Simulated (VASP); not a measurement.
## LuSb: equation of state with PBE

LuSb:

```xyz
2
Lattice="0.0000 3.0393 3.0393 3.0393 0.0000 3.0393 3.0393 3.0393 0.0000" Properties=species:S:1:pos:R:3 pbc="T T T"
Lu    0.0000    0.0000    0.0000
Sb    3.0393    3.0393    3.0393
```

The cell is a database's computed one.

```
Program             : VASP 6.6.1
Task                : equation of state
Functional          : PBE
Potentials or basis : VASP PAW PBE potentials, release 64 (Lu, Sb)
Cutoff              : 520 eV
k mesh              : 8 × 8 × 8
Occupations         : fermi-dirac, width 0.05 eV
Spin                : no spin polarisation
```

* Equilibrium volume: 28.39 Å³/atom
* Bulk modulus: 62 GPa
* Pressure derivative of the bulk modulus: 3.9

Energy against volume, from the lowest point:
```
volume (Å³/atom)  energy (meV/atom)
          26.391              30.10
          26.953              14.82
          27.514               5.04
          28.076               0.25
          28.637               0.00
          29.199               3.87
          29.760              11.46
```

All runs of the series together: 7.8 min on 1 thread of AMD EPYC 7R43 64-Core Processor (Zen 3), with other jobs on the host.

The run has no spin-orbit coupling, so splittings on Lu, Sb are missing.
